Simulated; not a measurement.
The system is NaFeO2.

```
Fe Na O
1.0
     1.50900    0.87122    5.33705
    -1.50900    0.87122    5.33705
     0.00000   -1.74245    5.33705
Fe Na O
1 1 2
Direct
  0.50000 0.50000 0.50000
  0.00000 0.00000 0.00000
  0.23486 0.23486 0.23486
  0.76514 0.76514 0.76514
```

The cell is a database's computed one.

* Program: an electronic-structure code
* Task: relaxation of cell and atoms
* Functional: RPBE
* Potentials or basis: built-in PAW
* Cutoff: 420 eV (not typed: the program's choice for these potentials)
* k mesh: 10 × 10 × 10
* Occupations: fermi-dirac, width 0.05 eV
* Spin: collinear spin, ferromagnetic start
* Starting moments: [3.0, 0.0, 0.0, 0.0] μB

At the start: volume 10.52 Å³/atom.

Task: Where does the relaxation end?

Result: It ends after 8 steps and the volume is 11.40 Å³/atom (+8.3 %); space group R-3m (No. 166, to 0.05 Å); moment 4.98 μB per cell.

Step by step:
| step | energy change (eV) | largest force (eV/Å) | volume (Å³) |
| --- | --- | --- | --- |
| 1 | 0.0000 | 0.3027 | 42.10 |
| 2 | -0.0727 | 0.1109 | 43.87 |
| 3 | -0.0875 | 0.0060 | 45.25 |
| 4 | -0.0872 | 0.0009 | 45.37 |
| 5 | -0.1024 | 0.0030 | 45.37 |
| 6 | -0.1021 | 0.0300 | 45.61 |
| 7 | -0.1021 | 0.0002 | 45.61 |
| 8 | -0.1029 | 0.0002 | 45.61 |

Final structure:
```yaml
crystal:
  lattice:
    - [1.54539, 0.89223, 5.51347]
    - [-1.54539, 0.89223, 5.51347]
    - [0.00000, -1.78446, 5.51347]
  atoms:
    - { symbol: Fe, position: [0.50000, 0.50000, 0.50000] }
    - { symbol: Na, position: [0.00000, 0.00000, 0.00000] }
    - { symbol: O, position: [0.23387, 0.23387, 0.23387] }
    - { symbol: O, position: [0.76613, 0.76613, 0.76613] }
```

Caveat: the plane-wave basis is chosen anew once the cell has moved, so the energies of steps on either side of that aren't comparable; the pressure holds a Pulay correction of +0.5 GPa for the finite cutoff; a cell with one magnetic atom can't hold antiferromagnetic order, which such compounds often take; the PAW data sets come from PBE, with cores solved anew for the run's functional, which leaves a small shift of forces and pressure.

Cost: the RPBE cell relaxation behind this (4 atoms in its input) took 42 s of wall time on 2 threads of Intel Xeon 6975P-C (Granite Rapids), with a peak memory of 0.57 GiB. Launch command: `dft run input.yaml --threads 2 --pin off --max-ram 5632MiB --backend cpu --events-out ev --progress --plain --runs-dir out`. The host was shared with other jobs. The program was a development build.
